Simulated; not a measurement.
# SnS2: energy and pressure over a range of volumes

The task here is to estimate one member of a computed series from the others.

Computed with an electronic-structure code (DFT PBE, scalar-relativistic, unless a step's input says otherwise).

### The system as given

The structure is trigonal, space group P-3m1 (No. 164). The conventional cell has a = 3.598 Å, b = 3.598 Å, c = 5.494 Å, α = 90.00°, β = 90.00°, γ = 120.00°. Sn (site symmetry -3m) has 6 S at 2.53 Å as nearest neighbours. S (site symmetry 3m) has 3 Sn at 2.53 Å as nearest neighbours.

As a file:

```xyz
3
Lattice="3.5983 0.0000 0.0000 -1.7992 3.1162 0.0000 0.0000 0.0000 5.4940" Properties=species:S:1:pos:R:3 pbc="T T T"
Sn    0.0000    0.0000    0.0000
S     1.7992    1.0387    1.4499
S     0.0000    2.0775    4.0441
```

Atoms are numbered in the order of the input: Sn1, S2, S3.

The first run:

input.yaml reads:

```yaml
crystal:
  lattice:
    - [3.5496687001, 0.0, 0.0]
    - [-1.77483435, 3.0741032693, 0.0]
    - [0.0, 0.0, 5.4197476546]
  atoms:
    - { symbol: Sn, position: [0.0, 0.0, 0.0] }
    - { symbol: S, position: [0.6666666667, 0.3333333333, 0.2639] }
    - { symbol: S, position: [0.3333333333, 0.6666666667, 0.7361] }
kpoints:
  mp_grid: { grid: [10, 10, 6] }
  band_path:
    path:
      - [0.0, 0.0, 0.0]
      - [0.5, 0.0, 0.0]
      - [0.3333333333, 0.3333333333, 0.0]
      - [0.0, 0.0, 0.0]
      - [0.0, 0.0, 0.5]
      - [0.5, 0.0, 0.5]
      - [0.3333333333, 0.3333333333, 0.5]
      - [0.0, 0.0, 0.5]
      - [0.5, 0.0, 0.5]
    npoints: 5
scf:
  occupations: { method: fermi_dirac, width: 0.01 }
hamiltonian:
  xc: pbe
  pseudopotentials: { kind: all_electron, lapw: { basis_error: 0.001 } }
output:
  forces: true
  stress: true
  eigenvalues: true
```

Command:

```bash
> dft run input.yaml --threads 1 --pin off --max-ram 4096MiB --backend cpu --events-out ev --progress --plain --runs-dir out
```

Among the steps run: Volume × 0.96, LAPW; Volume × 0.96, PAW; Volume × 0.96, crystal datasets; Volume × 0.99, LAPW; Volume × 0.99, PAW; Volume × 0.99, crystal datasets; Volume × 1.02, LAPW; Volume × 1.02, PAW; Volume × 1.02, crystal datasets; Volume × 1.06, LAPW; Volume × 1.06, PAW; Volume × 1.06, crystal datasets.

One table of the session follows, with a row left open; its other results are not shown here.

| method | volume (Å³/atom) | pressure (GPa) | gap on the k mesh (eV) | largest force (eV/Å) |
| --- | --- | --- | --- | --- |
| LAPW | 19.714 | 14.38 | 1.15 | 0.899 |
| LAPW | 20.330 | 10.40 | 1.12 | 0.557 |
| LAPW | 20.946 | 6.99 | 1.08 | 0.254 |
| LAPW | 21.767 | ? | ? | ? |
| PAW | 19.714 | 14.40 | 1.15 | 0.903 |
| PAW | 20.330 | 10.41 | 1.11 | 0.559 |
| PAW | 20.946 | 7.01 | 1.07 | 0.256 |
| PAW | 21.767 | 3.22 | 1.02 | 0.095 |
| crystal datasets | 19.714 | 14.38 | 1.15 | 0.899 |
| crystal datasets | 20.330 | 10.39 | 1.12 | 0.557 |
| crystal datasets | 20.946 | 6.99 | 1.08 | 0.254 |
| crystal datasets | 21.767 | 3.21 | 1.02 | 0.097 |

Q: Estimate the row for LAPW, 21.767 from the others.

**Answer.** pressure (GPa): 3.22; gap on the k mesh (eV): 1.02; largest force (eV/Å): 0.097.

Caveats from the session: Warnings in the runs' records: gradients without spin orbit, crystal datasets made.

Run times: 12 timed runs behind this (inputs of 3 atoms) needed 5.5 to 31 s of wall time each (median 14 s), on one thread of Arm Neoverse V1. The hosts were shared, and the program was a development build.
